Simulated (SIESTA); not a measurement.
## ZrO2 in SIESTA: the effect of functional

ZrO2:

```
CELL_PARAMETERS angstrom
5.26000 0.00000 0.00000
0.00000 5.06800 0.00000
0.00000 0.00000 5.07700
ATOMIC_POSITIONS crystal
Zr 0.53000 0.73300 0.25000
Zr 0.47000 0.26700 0.75000
Zr 0.03000 0.26700 0.25000
Zr 0.97000 0.73300 0.75000
O 0.72900 0.46300 0.50000
O 0.27100 0.53700 0.00000
O 0.22900 0.53700 0.50000
O 0.77100 0.46300 0.00000
O 0.86100 0.93200 0.39400
O 0.13900 0.06800 0.89400
O 0.36100 0.06800 0.39400
O 0.63900 0.93200 0.89400
```

Measurements of this composition are mostly on another form, of space group No. 14.

Alike in all runs:

* Program: SIESTA 5.4.2
* Task: band structure
* Basis: DZP (energy shift 0.003 Ry; two zetas on semicore shells)
* Grid cutoff: 800 Ry
* Energy shift: 0.003 Ry
* k mesh: 5 × 5 × 5
* Occupations: fermi-dirac, width 0.05 eV
* Spin: no spin polarisation

| functional | potentials or basis | gap on the mesh (eV) | pressure (GPa) | largest force (eV/Å) |
| --- | --- | --- | --- | --- |
| PBE | PseudoDojo 0.4 standard (PBE files) | 3.69 | 11.7 | 0.28 |
| LDA | PseudoDojo 0.4 standard (LDA files) | 3.61 | -0.7 | 0.26 |
| PBEsol | PseudoDojo 0.4 standard (PBEsol files) | ? | ? | ? |

Question: What does the run with functional PBEsol give?

Answer: gap on the mesh 3.64 eV; pressure 4.5 GPa; largest force 0.27 eV/Å.

Caveats: the basis of atomic orbitals isn't converged, which shifts pressures, moduli and gaps.

Wall time of the runs with 12 atoms in the input: PBEsol band structure, 3.6 min; LDA band structure, 3.8 min; PBE band structure, 4 min. They ran on one thread of Arm Neoverse V2. Launch command of the longest: `siesta ZrO2.fdf > ZrO2.out 2>&1`. Each time covers all that its run computed. The hosts were shared with other jobs, which can slow a run.
